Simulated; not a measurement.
Input, command and steps of a relaxation.

```yaml
crystal:
  lattice:
    - [3.0396597093, -2.5007760869, 0.0]
    - [3.0396597093, 2.5007760869, 0.0]
    - [0.0, 0.0, 5.0935605211]
  atoms:
    - { symbol: H, position: [0.9447675332, 0.0552324668, 0.8200848446] }
    - { symbol: H, position: [0.0552324668, 0.9447675332, 0.3200848446] }
    - { symbol: Cl, position: [0.7644591559, 0.2355408441, 0.0099151554] }
    - { symbol: Cl, position: [0.2355408441, 0.7644591559, 0.5099151554] }
basis:
  ecutwfc: 420
kpoints:
  mp_grid: { grid: [6, 6, 4] }
hamiltonian:
  xc: pbe
scf:
  occupations: { method: gaussian, width: 0.02 }
output:
  forces: true
  stress: true
  eigenvalues: true
relax:
  adjacent_minimum: "off"
  f_tol: 0.005
  max_steps: 50
  cell: { stress_tol: 0.05 }
```

```bash
dft run input.yaml --threads 1 --pin off --max-ram 2560MiB --backend cpu --events-out ev --progress --plain --runs-dir out
```

Method: DFT PBE, scalar-relativistic, plane waves, PAW.

Of 18 frames 10 are shown, positions in Å and forces in eV/Å; the SCF threshold varies from step to step. Steps run on the plane waves of an earlier cell, with a Pulay correction in the pressure. The basis is chosen afresh for the last frame, the zero of the energies, and at times for earlier ones too; energy and pressure step there, also at an unchanged geometry. Here that happened at step 10 (-3 meV/atom, 0.1 GPa); the frames before carry an error of that size. The mark taken_back stands on steps that the optimiser undid.

```xyz
4
Lattice="3.0397 -2.5008 0.0000 3.0397 2.5008 0.0000 0.0000 0.0000 5.0936" Properties=species:S:1:pos:R:3:forces:R:3 pbc="T T T" step=1 free_energy_over_end_meV_per_atom=11.81 pressure_GPa=0.88
H     3.0397   -2.2245    4.1772    0.0000   -0.0006    0.0003
H     3.0397    2.2245    1.6304    0.0000    0.0006    0.0003
Cl    3.0397   -1.3227    0.0505    0.0000   -0.0086   -0.0003
Cl    3.0397    1.3227    2.5973    0.0000    0.0086   -0.0003
4
Lattice="3.2393 -2.6392 0.0000 3.2393 2.6392 0.0000 0.0000 0.0000 5.3107" Properties=species:S:1:pos:R:3:forces:R:3 pbc="T T T" step=3 free_energy_over_end_meV_per_atom=4.11 pressure_GPa=-0.16
H     3.2393   -2.3936    4.3831    0.0000    0.1135    0.0792
H     3.2393    2.3936    1.7278    0.0000   -0.1135    0.0792
Cl    3.2393   -1.4738    0.0248    0.0000   -0.1158   -0.0793
Cl    3.2393    1.4738    2.6801    0.0000    0.1158   -0.0793
4
Lattice="3.3298 -2.6967 0.0000 3.3298 2.6967 0.0000 0.0000 0.0000 5.3441" Properties=species:S:1:pos:R:3:forces:R:3 pbc="T T T" step=5 free_energy_over_end_meV_per_atom=5.22 pressure_GPa=0.49 taken_back
H     3.3298   -2.3627    4.4005    0.0000   -0.2514   -0.2747
H     3.3298    2.3627    1.7284    0.0000    0.2514   -0.2747
Cl    3.3298   -1.5079    0.0352    0.0000    0.2365    0.2746
Cl    3.3298    1.5079    2.7072    0.0000   -0.2365    0.2746
4
Lattice="3.3428 -2.6760 0.0000 3.3428 2.6760 0.0000 0.0000 0.0000 5.2797" Properties=species:S:1:pos:R:3:forces:R:3 pbc="T T T" step=7 free_energy_over_end_meV_per_atom=3.15 pressure_GPa=0.00
H     3.3428   -2.3845    4.3393    0.0000   -0.0053   -0.0040
H     3.3428    2.3845    1.6994    0.0000    0.0053   -0.0040
Cl    3.3428   -1.5067    0.0429    0.0000    0.0032    0.0040
Cl    3.3428    1.5067    2.6827    0.0000   -0.0032    0.0040
4
Lattice="3.3659 -2.6866 0.0000 3.3659 2.6866 0.0000 0.0000 0.0000 5.2349" Properties=species:S:1:pos:R:3:forces:R:3 pbc="T T T" step=9 free_energy_over_end_meV_per_atom=3.12 pressure_GPa=0.00
H     3.3659   -2.3972    4.3011    0.0000    0.0000   -0.0002
H     3.3659    2.3972    1.6837    0.0000    0.0000   -0.0002
Cl    3.3659   -1.5116    0.0439    0.0000   -0.0008    0.0002
Cl    3.3659    1.5116    2.6613    0.0000    0.0008    0.0002
4
Lattice="3.3659 -2.6866 0.0000 3.3659 2.6866 0.0000 0.0000 0.0000 5.2349" Properties=species:S:1:pos:R:3:forces:R:3 pbc="T T T" step=10 free_energy_over_end_meV_per_atom=0.60 pressure_GPa=0.07
H     3.3659   -2.3972    4.3011    0.0000    0.0050    0.0047
H     3.3659    2.3972    1.6837    0.0000   -0.0050    0.0047
Cl    3.3659   -1.5116    0.0439    0.0000   -0.0057   -0.0047
Cl    3.3659    1.5116    2.6613    0.0000    0.0057   -0.0047
4
Lattice="3.4874 -2.7307 0.0000 3.4874 2.7307 0.0000 0.0000 0.0000 5.2416" Properties=species:S:1:pos:R:3:forces:R:3 pbc="T T T" step=12 free_energy_over_end_meV_per_atom=0.93 pressure_GPa=-0.32 taken_back
H     3.4874   -2.4454    4.3086    0.0000    0.1259    0.1288
H     3.4874    2.4454    1.6878    0.0000   -0.1259    0.1288
Cl    3.4874   -1.5458    0.0420    0.0000   -0.1512   -0.1288
Cl    3.4874    1.5458    2.6628    0.0000    0.1512   -0.1288
4
Lattice="3.5108 -2.7383 0.0000 3.5108 2.7383 0.0000 0.0000 0.0000 5.2190" Properties=species:S:1:pos:R:3:forces:R:3 pbc="T T T" step=14 free_energy_over_end_meV_per_atom=0.53 pressure_GPa=-0.02
H     3.5108   -2.4483    4.2895    0.0000    0.0065    0.0026
H     3.5108    2.4483    1.6800    0.0000   -0.0065    0.0026
Cl    3.5108   -1.5563    0.0422    0.0000   -0.0089   -0.0026
Cl    3.5108    1.5563    2.6517    0.0000    0.0089   -0.0026
4
Lattice="3.5240 -2.7263 0.0000 3.5240 2.7263 0.0000 0.0000 0.0000 5.2227" Properties=species:S:1:pos:R:3:forces:R:3 pbc="T T T" step=16 free_energy_over_end_meV_per_atom=0.52 pressure_GPa=0.01
H     3.5240   -2.4335    4.2900    0.0000   -0.0026   -0.0021
H     3.5240    2.4335    1.6787    0.0000    0.0026   -0.0021
Cl    3.5240   -1.5483    0.0449    0.0000    0.0038    0.0021
Cl    3.5240    1.5483    2.6562    0.0000   -0.0038    0.0021
4
Lattice="3.5312 -2.7197 0.0000 3.5312 2.7197 0.0000 0.0000 0.0000 5.2239" Properties=species:S:1:pos:R:3:forces:R:3 pbc="T T T" step=18 free_energy_over_end_meV_per_atom=0.00 pressure_GPa=0.01
H     3.5312   -2.4267    4.2909    0.0000   -0.0014   -0.0006
H     3.5312    2.4267    1.6789    0.0000    0.0014   -0.0006
Cl    3.5312   -1.5419    0.0449    0.0000    0.0023    0.0006
Cl    3.5312    1.5419    2.6569    0.0000   -0.0023    0.0006
```

Time: 82 s on 1 thread of Arm Neoverse V1, with other jobs on the host, peak memory 0.36 GiB.

The cell holds molecules, and where no dispersion correction was added their binding is poorly described.